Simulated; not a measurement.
# Relaxing Y5Pb3

Method: DFT PBE, scalar-relativistic, plane waves, PAW. Cutoff 420 eV, Γ-centred k mesh, Gaussian smearing, no spin polarisation in the final step.

A relaxed cell is given with its space group left out.

```
Y Pb
1.0
     9.07225    0.00000    0.00000
    -4.53613    7.85680    0.00000
     0.00000    0.00000    6.65559
Y Pb
10 6
Direct
  0.66667 0.33333 0.50000
  0.33333 0.66667 0.50000
  0.33333 0.66667 0.00000
  0.66667 0.33333 0.00000
  0.76234 0.76234 0.25000
  0.23766 0.00000 0.25000
  0.00000 0.23766 0.25000
  0.23766 0.23766 0.75000
  0.76234 0.00000 0.75000
  0.00000 0.76234 0.75000
  0.39458 0.39458 0.25000
  0.60542 0.00000 0.25000
  0.00000 0.60542 0.25000
  0.60542 0.60542 0.75000
  0.39458 0.00000 0.75000
  0.00000 0.39458 0.75000
```

Energies over the elements count from the elements' standard structures at the same level, with no empirical corrections.

Question: What space group does it have?

Answer: P6_3/mcm (No. 193). Conventional cell: a = 9.072 Å, c = 6.656 Å. Y on Wyckoff site d (4 atoms of the primitive cell) has 6 Pb at 3.25 Å, 2 Y at 3.33 Å and 6 Y at 3.91 Å; around Y on Wyckoff site g (6 atoms of the primitive cell) lie 2 Pb at 3.12 Å, 1 Pb at 3.34 Å, 2 Pb at 3.62 Å and 10 Y at 3.73–3.97 Å; Pb is coordinated by 7 Y at 3.12–3.34 Å, 2 Y at 3.62 Å and 2 Pb at 3.84 Å.

Question: What is its formation energy per atom?

Answer: -0.60 eV/atom.

Question: Is it a metal?

Answer: Yes, bands cross the Fermi level on the 6×6×6 mesh.

The final run used a 6×6×6 mesh on its 16-atom cell and 0.10 eV smearing. For metals, differences of a few meV/atom aren't resolved. Spin–orbit coupling is left out.

Cost: 2 runs of about 3.6 core-minutes in all, on Intel Xeon 6975P-C (Granite Rapids) (shared hosts).